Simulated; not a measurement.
A plane-wave DFT run (scalar-relativistic PAW potentials unless the input names others): input and command.

```yaml
crystal:
  lattice:
    - [2.4875335592, 0.0, 0.0]
    - [-1.2437667796, 2.154267255, 0.0]
    - [0.0, 0.0, 8.1308526508]
  atoms:
    - { symbol: Cu, position: [0.0, 0.0, 0.0] }
    - { symbol: Cu, position: [0.3333333333, 0.6666666667, 0.25] }
    - { symbol: Cu, position: [0.0, 0.0, 0.5] }
    - { symbol: Cu, position: [0.6666666667, 0.3333333333, 0.75] }
basis:
  ecutwfc: 420
kpoints:
  mp_grid: { grid: [18, 18, 6] }
hamiltonian:
  xc: lda
  hubbard: { sites: [{ species: Cu, l: f, u_eff: 30.0 }] }
scf:
  occupations: { method: gaussian, width: 0.1 }
  max_iter: 80
output:
  forces: true
  eigenvalues: true
  stress: true
```

```bash
dft run input.yaml --threads 1 --pin off --max-ram 2560MiB --backend cpu --events-out ev --progress --plain --runs-dir out
```

**Question.** What is wrong with this input?

**Answer.** The program refuses it, because of a U on a shell that isn't there (hamiltonian.hubbard: not typed → {"sites": [{"species": "Cu", "l": "f", "u_eff": 30.0}]}). Without that key it is accepted.

Abridged log:
```
Error: inconsistent input (hamiltonian.hubbard.sites[].l, hamiltonian.hubbard.sites[].shell): the file of Cu doesn't list 4f, and it can't be added: PBE doesn't bind the shell 4f of the free atom, whose level lies at +1.10 eV. Type an atom or ion with it (hamiltonian.pseudopotentials.projection_atoms), take another file or name another shell
```